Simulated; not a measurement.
Sensitivity of the gradients in TaAg7S6 to the input

Cell: an entry of the Crystallography Open Database (COD; perhaps a calculated or model structure) whose atoms were relaxed with PBE, the cell held.

```cif
data_structure
_symmetry_space_group_name_H-M 'P 1'
_symmetry_Int_Tables_number 1
_cell_length_a 7.4530
_cell_length_b 7.4026
_cell_length_c 12.9016
_cell_angle_alpha 90.000
_cell_angle_beta 125.218
_cell_angle_gamma 90.000
_cell_volume 581.51
loop_
_atom_site_label
_atom_site_type_symbol
_atom_site_fract_x
_atom_site_fract_y
_atom_site_fract_z
_atom_site_occupancy
Ta1 Ta 0.00392 0.74698 0.49849 1
Ta2 Ta 0.00392 0.25302 0.99849 1
Ag3 Ag 0.47965 0.91935 0.21238 1
Ag4 Ag 0.47965 0.08065 0.71238 1
Ag5 Ag 0.84522 0.61255 0.14876 1
Ag6 Ag 0.84522 0.38745 0.64876 1
Ag7 Ag 0.05676 0.71383 0.02713 1
Ag8 Ag 0.05676 0.28617 0.52713 1
Ag9 Ag 0.42410 0.51222 0.23916 1
Ag10 Ag 0.42410 0.48778 0.73916 1
Ag11 Ag 0.70701 0.96535 0.98872 1
Ag12 Ag 0.70701 0.03465 0.48872 1
Ag13 Ag 0.36498 0.53650 0.43846 1
Ag14 Ag 0.36498 0.46350 0.93846 1
Ag15 Ag 0.25453 0.83152 0.79201 1
Ag16 Ag 0.25453 0.16848 0.29201 1
S17 S 0.38370 0.75535 0.61221 1
S18 S 0.38370 0.24465 0.11221 1
S19 S 0.89376 0.00310 0.37425 1
S20 S 0.89376 0.99690 0.87425 1
S21 S 0.23079 0.76724 0.26491 1
S22 S 0.23079 0.23276 0.76491 1
S23 S 0.85399 0.51378 0.35388 1
S24 S 0.85399 0.48622 0.85388 1
S25 S 0.47901 0.77277 0.02546 1
S26 S 0.47901 0.22723 0.52546 1
S27 S 0.86857 0.74419 0.62119 1
S28 S 0.86857 0.25581 0.12119 1
```

Atom numbers follow the list; atoms alike are taken as one site, whose name carries the number of the first.

Reference run. Level of theory: DFT, PBE, plane waves and PAW, scalar-relativistic, 420 eV cutoff, Γ-centred 5×4×3 k-points, Fermi–Dirac smearing 0.02 eV.

(1) The input is changed as follows: `scf.eigensolver.kind`: not typed → davidson. What happens to V_zz (10²¹ V/m²) and η?

## Answers

(1) 

```json
{"site": "Ta", "atom": "1", "V_zz reference": "10.54", "η reference": "0.73", "V_zz changed": "10.54", "η changed": "0.73"}
{"site": "Ag3", "atom": "3", "V_zz reference": "3.50", "η reference": "0.79", "V_zz changed": "3.50", "η changed": "0.79"}
{"site": "Ag5", "atom": "5", "V_zz reference": "5.78", "η reference": "0.96", "V_zz changed": "5.78", "η changed": "0.96"}
{"site": "Ag7", "atom": "7", "V_zz reference": "6.77", "η reference": "1.00", "V_zz changed": "6.77", "η changed": "1.00"}
{"site": "Ag11", "atom": "11", "V_zz reference": "-7.93", "η reference": "1.00", "V_zz changed": "-7.93", "η changed": "1.00"}
{"site": "Ag15", "atom": "15", "V_zz reference": "-8.82", "η reference": "0.49", "V_zz changed": "-8.82", "η changed": "0.49"}
{"site": "S17", "atom": "17", "V_zz reference": "-5.81", "η reference": "0.31", "V_zz changed": "-5.81", "η changed": "0.31"}
{"site": "S19", "atom": "19", "V_zz reference": "-4.97", "η reference": "0.42", "V_zz changed": "-4.97", "η changed": "0.42"}
{"site": "S21", "atom": "21", "V_zz reference": "-2.42", "η reference": "0.94", "V_zz changed": "-2.42", "η changed": "0.94"}
{"site": "S23", "atom": "23", "V_zz reference": "-4.72", "η reference": "0.98", "V_zz changed": "-4.72", "η changed": "0.98"}
{"site": "S25", "atom": "25", "V_zz reference": "2.90", "η reference": "0.47", "V_zz changed": "2.90", "η changed": "0.47"}
{"site": "S27", "atom": "27", "V_zz reference": "-5.60", "η reference": "0.14", "V_zz changed": "-5.60", "η changed": "0.14"}
```

All printed values agree. The table leaves out 2 of the 14 sites, with |V_zz| up to 9.72; their tensors move by 0.01 at most along any direction. Mixing, solver and start steer the path to self-consistency, not the state that is reached here.

On the reference run: Without spin–orbit coupling the gradients at and beside Ta can be off by some per cent, at some sites by more. With these PAW files V_zz is typically within 2 to 3 % of all-electron values, but misses above 10 % occur on Ta.

Cost: of two timed runs behind this (inputs of 28 atoms), the shorter needed 2.3 min of wall time and the longer 7.5 min, on 4 threads of Intel Xeon Platinum 8488C (Sapphire Rapids). Launch command: `dft run input.yaml --threads 4 --pin off --max-ram 8192MiB --backend cpu --events-out ev --progress --plain --runs-dir out`. The hosts were shared, so the times are rough. The program was a development build.
